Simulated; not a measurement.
**How far is PAW off for TiBr$_{2}$?**

```
Ti Br
1.0
     3.62900    0.00000    0.00000
    -1.81450    3.14281    0.00000
     0.00000    0.00000    6.49200
Ti Br
1 2
Direct
  0.00000 0.00000 0.00000
  0.33333 0.66667 0.25000
  0.66667 0.33333 0.75000
```

Atom numbers follow the list: Ti1, Br2, Br3.

The cell is COD entry 1535971, as deposited and not checked against the literature; nothing was relaxed. Its inner coordinates are ideal values, not refined ones.

All numbers are computed: DFT, PBE, PAW with the program's default frozen-core files, scalar-relativistic; DFT, PBE, all-electron PAW with datasets made for the crystal, scalar-relativistic; DFT, PBE, all-electron LAPW, scalar-relativistic.

For PAW: a Γ-centred 10×10×5 k mesh, Fermi–Dirac smearing of 0.03 eV, cutoff 420 eV, no spin polarisation. The crystal-made all-electron datasets (AE datasets) take a cutoff of 240 eV at this cell. LAPW targets a basis error of 1 meV/atom. The runs share mesh, smearing and spin set-up. Plane-wave (PAW) pressures include the program's estimate of the Pulay term.

Stress and pressure are positive in compression.

Levels count from the Fermi level.

```json
{"quantity": "pressure (GPa)", "PAW": "-1.00", "AE datasets": "-1.01", "LAPW": "-1.00"}
{"quantity": "stress xx (GPa)", "PAW": "-1.95", "AE datasets": "-1.95", "LAPW": "-1.95"}
{"quantity": "stress zz (GPa)", "PAW": "0.89", "AE datasets": "0.88", "LAPW": "0.89"}
{"quantity": "force on Br2, z (eV/Å)", "PAW": "-0.108", "AE datasets": "-0.110", "LAPW": "-0.110"}
{"quantity": "highest filled level at A (eV)", "PAW": "-0.057", "AE datasets": "-0.057", "LAPW": "-0.057"}
{"quantity": "lowest empty level at A (eV)", "PAW": "0.030", "AE datasets": "0.028", "LAPW": "0.029"}
{"quantity": "highest filled level at L (eV)", "PAW": "-0.917", "AE datasets": "-0.917", "LAPW": "-0.917"}
{"quantity": "lowest empty level at L (eV)", "PAW": "0.867", "AE datasets": "0.867", "LAPW": "0.867"}
```

PAW's pressure differs from the LAPW value by about 0.01 GPa or less.

Timing: 3 timed runs behind this (inputs of 3 atoms) took 22 to 33 s of wall time each, on one thread (processor not recorded). The program was a development build.
